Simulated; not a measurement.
This log comes from an electronic-structure code, run on InGaN2 (Cm) from a database of computed structures. The cell was relaxed with r2SCAN and then strained (uniaxial -1.18 % along y, other directions held), with the atoms relaxed again with r2SCAN; k points keep the names of the unstrained zone.

The cell given to it:
```xyz
4
Lattice="3.3594 0.0000 0.0000 -1.6797 2.8750 0.0000 0.0000 0.0000 5.5048" Properties=species:S:1:pos:R:3 pbc="T T T"
In    0.0000    0.0037    5.4864
Ga    1.6797    0.9579    2.7266
N     1.6797    0.9501    0.8092
N     0.0000    0.0049    3.3174
```

The output, standing remarks left out:
```
scf.n_extra_bands = 5 over 18 filled bands (N_el = 36.0): the run solves 23 bands
Functional definition: r2SCAN
Crystal: 4 atoms, lattice volume = 53.167 Å³
Basis set: ecut = 500 eV, 1333 PW (Γ)
Bands: 23, of which v1, the nominal top of the filled ones, is band 18 counted from 1 (17 counted from 0)
Symmetry: 2 space group operations
Space group: Cm (ITA 8)
k-points: 242 of 864 (time reversal used)
preconditioner: auto → Resta (q_TF=auto, 2.557 Å⁻¹)  ε∞=4.1  [insulator: Δε(μ)=0.669 eV  ℏωp=30.6 eV]
Free energy (F): -10172.876509 eV
Fermi energy:    9.716438 eV
--- Forces (eV/Å), atoms counted from 1 ---
  atom   1  In      0.00000      0.00292      0.00176
  atom   2  Ga      0.00000    -0.00299      0.00227
  atom   3  N       0.00000    -0.00270    -0.00261
  atom   4  N       0.00000      0.00277    -0.00139
--- Stress (GPa, compression-positive) ---
        1.333184       0.000000       0.000000
        0.000000       3.120935      -0.001799
        0.000000      -0.001799       1.173948
  P = ⅓ Tr σ = 1.8760 GPa (18.760 kbar)
--- Band table (eV; the first three rows and the last of 242) ---
  k-point 0: bands = […, 2.9021, 8.3906, 8.4668, 9.3398, 9.6625, 9.7164, 10.3818, 13.5864, 17.8142, 19.4362, …]
  k-point 1: bands = […, 3.3243, 8.4415, 8.4508, 8.5178, 9.6054, 9.6625, 11.1823, 13.5766, 17.6149, 19.4408, …]
  k-point 2: bands = […, 4.3649, 7.1344, 8.5621, 8.6304, 9.4726, 9.5376, 12.1859, 13.5017, 17.1622, 19.3198, …]
  k-point 241: bands = […, 3.6156, 4.4432, 6.1772, 6.8571, 7.6701, 8.1806, 14.4099, 15.7569, 16.7187, 17.5341, …]
```

The file bands.tsv (bands near the Fermi energy, numbered from 0, rounded):
```tsv
# k_distance	band_13	band_14	band_15	band_16	band_17	band_18	band_19	band_20	band_21
# fermi_ev = 9.716438
# [0, 0, 0] at k_distance = 0.000000
# [0.5, 0, 0] at k_distance = 1.083078
# [0.3333333333, 0.3333333333, 0] at k_distance = 1.712116
# [0, 0, 0.5] at k_distance = 3.093582
# [0.5, 0, 0.5] at k_distance = 4.176660
# [0.3333333333, 0.3333333333, 0.5] at k_distance = 4.805698
# levels_relative_to = fermi_ev
0.000	-1.326	-1.250	-0.377	-0.054	0.000	0.665	3.870	8.098	9.720
1.083	-5.001	-4.070	-2.777	-2.262	-0.938	4.546	5.473	5.515	8.211
1.712	-5.030	-4.685	-3.032	-2.830	-2.508	4.951	6.876	6.914	8.110
3.094	-3.761	-1.079	-1.015	-0.326	-0.255	3.017	3.638	7.185	9.280
4.177	-5.875	-2.324	-2.291	-1.762	-1.533	3.748	4.227	6.945	8.657
4.806	-5.437	-4.243	-3.620	-1.938	-1.376	5.888	5.927	6.266	7.646
```
In order the rows are Γ, M, K, A, L, H.

Q: Reconstruct the input.

A:
```yaml
crystal:
  # lattice and atoms as above
kpoints:
  mp_grid: { grid: [12, 12, 6] }
  band_path:
    path:
      - [0.0, 0.0, 0.0]
      - [0.5, 0.0, 0.0]
      - [0.3333333333, 0.3333333333, 0.0]
      - [0.0, 0.0, 0.5]
      - [0.5, 0.0, 0.5]
      - [0.3333333333, 0.3333333333, 0.5]
    npoints: 1
hamiltonian:
  xc: r2scan
scf:
  occupations: { method: fixed }
  n_extra_bands: 5
output:
  forces: true
  stress: true
  eigenvalues: true
```
A single point prints forces and stress when the output block asks for them. This is the file that was run; thresholds and some counts can't be read off the log exactly.

Run as `dft run input.yaml --threads 4 --pin off --max-ram 4608MiB --backend cpu --events-out ev --progress --plain --runs-dir out`. Wall time 54 s on 4 threads of Intel(R) Xeon(R) Processor @ 2.50GHz (Skylake/Cascade Lake), on a shared host, load about 0.9 per core; peak host memory 0.78 GiB.

The values are computed, spin-unpolarised, and not measurements.

Spin-orbit coupling is left out, which matters wherever the heavy atoms make up the band edges.
